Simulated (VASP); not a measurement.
ZnCdSe2:

```
CELL_PARAMETERS angstrom
4.15045 0.00000 0.00000
0.00000 4.15045 0.00000
0.00000 0.00000 5.96197
ATOMIC_POSITIONS crystal
Cd 0.00000 0.00000 0.00000
Se 0.50000 0.00000 0.27392
Se 0.00000 0.50000 0.72608
Zn 0.50000 0.50000 0.50000
```

The cell comes from a database or a generator and needn't be the stable form of this composition.

Program: VASP 6.6.1. Alike in all runs: task single point; level HSE(alpha, omega); potentials or basis VASP PAW PBE potentials, release 64 (Cd, Se, Zn); no spin polarisation; cell as given; k mesh 4 × 4 × 3; cutoff (eV) 520; smearing fermi-dirac 0.05 eV.

Q: Order these runs on this cell by their band gap on the k mesh, lowest first.
A. share of exact exchange 0.05
B. share of exact exchange 0.1
C. share of exact exchange 0.2
D. share of exact exchange 0.25
E. share of exact exchange 0.5

A: A (0.98 eV), B (1.18 eV), C (1.60 eV), D (1.82 eV), E (2.96 eV).

Timing: 5 timed runs behind this (HSE(alpha single point; inputs of 4 atoms) took 7.7 to 12 min of wall time each (median 11 min), on one MPI rank of Intel Xeon 6975P-C (Granite Rapids). Launch command: `mpirun -np 1 vasp_std > vasp.out`. The hosts were shared with other jobs, which can slow a run.
